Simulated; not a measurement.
# Lattice vibrations of CrB at Γ

Theory: DFT PBE, scalar-relativistic, plane waves, PAW. Settings: 420 eV plane-wave cutoff, Γ-centred 16×16×16 mesh, Fermi-Dirac smearing of 0.15 eV. No spin polarisation. Phonons by linear response, acoustic sum rule imposed.

Equilibrium structure at this level:
```
Cr B
1.0
     1.46505   -3.91891    0.00000
     1.46505    3.91891    0.00000
     0.00000    0.00000    2.91555
Cr B
2 2
Direct
  0.85498 0.14502 0.75000
  0.14502 0.85498 0.25000
  0.56475 0.43525 0.75000
  0.43525 0.56475 0.25000
```

It was relaxed at this level from a cell as deposited in COD. In a metal, frequencies depend on the k mesh and the smearing, soft modes most.

(1) Is this structure stable against zone-centre distortions?

(2) List the optical modes at Γ (i marks imaginary ones).

Answers

(1) Yes, at Γ: no optical mode is imaginary. Strains and other wave vectors aren't tested by this run.

(2)
```csv
frequency (THz),degeneracy
8.41,1
8.48,1
10.47,1
16.47,1
16.97,1
17.38,1
18.62,1
20.45,1
24.26,1
```

Cost: the PBE phonon run behind this needed 22 min (wall time) on one thread of Intel Xeon at 2.5 GHz (Skylake/Cascade Lake), with a peak memory of 1.6 GiB. The host was shared with other jobs. The program was a development build.
